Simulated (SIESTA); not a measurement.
**TaP under changes of volume**

One of the cells (15.756 Å³/atom); the others are scaled copies at fixed shape and fractional positions:

```xyz
4
Lattice="-1.6625 1.6625 5.7007 1.6625 -1.6625 5.7007 1.6625 1.6625 -5.7007" Properties=species:S:1:pos:R:3 pbc="T T T"
Ta    0.0000    0.0000    8.5463
Ta    1.6625    0.0000    5.6960
P     0.0000    0.0000    1.8974
P     0.0000    1.6625    4.7477
```

The cell is a database's computed one.

* Program: SIESTA 5.4.2
* Functional: PBEsol
* Potentials or basis: PseudoDojo 0.4 standard (PBEsol files)
* Basis: DZP (energy shift 0.003 Ry; two zetas on semicore shells)
* Grid cutoff: 800 Ry
* Energy shift: 0.003 Ry
* k mesh: 11 × 11 × 11
* Occupations: fermi-dirac, width 0.05 eV
* Spin: no spin polarisation

| volume (Å³/atom) | energy over the lowest point (meV/atom) | pressure (GPa) | largest force (eV/Å) |
| --- | --- | --- | --- |
| 14.811 | ? | ? | ? |
| 15.126 | 6.88 | 6.0 | 0.038 |
| 15.441 | 0.00 | 1.1 | 0.028 |
| 15.756 | 2.24 | -3.3 | 0.020 |
| 16.071 | 12.65 | -7.2 | 0.013 |
| 16.386 | 30.47 | -10.8 | 0.005 |
| 16.702 | 54.89 | -14.0 | 0.001 |

Task: What does the run at 14.811 Å³/atom give?

Result: Energy over the lowest point 23.89 meV/atom; pressure 11.4 GPa; largest force 0.048 eV/Å.

Worked out: A Birch-Murnaghan fit of order 3 (a polynomial in V^(-2/3)) to the other rows has its minimum at 15.52 Å³/atom with B0 = V·E''(V) = 223 GPa and B' = 4.4 at fixed shape and positions, which overstates the stiffness. It gives 23.97 meV/atom at 14.811 Å³/atom, against the run's 23.89, and -dE/dV = 11.5 GPa, against 11.4.

Energies are extrapolated to zero smearing.

Caveats: short orbitals over semicore shells can move pressures by several GPa; the basis of atomic orbitals isn't converged, which shifts pressures, moduli and gaps.

Cost: 7 timed runs behind this (PBEsol single point; inputs of 4 atoms) took 2.8 to 3.3 min of wall time each (median 3 min), on one thread of Intel Xeon 6975P-C (Granite Rapids). Launch command of the longest: `siesta < TaP.fdf > TaP.out 2>&1`. The hosts were shared, so the times are rough.
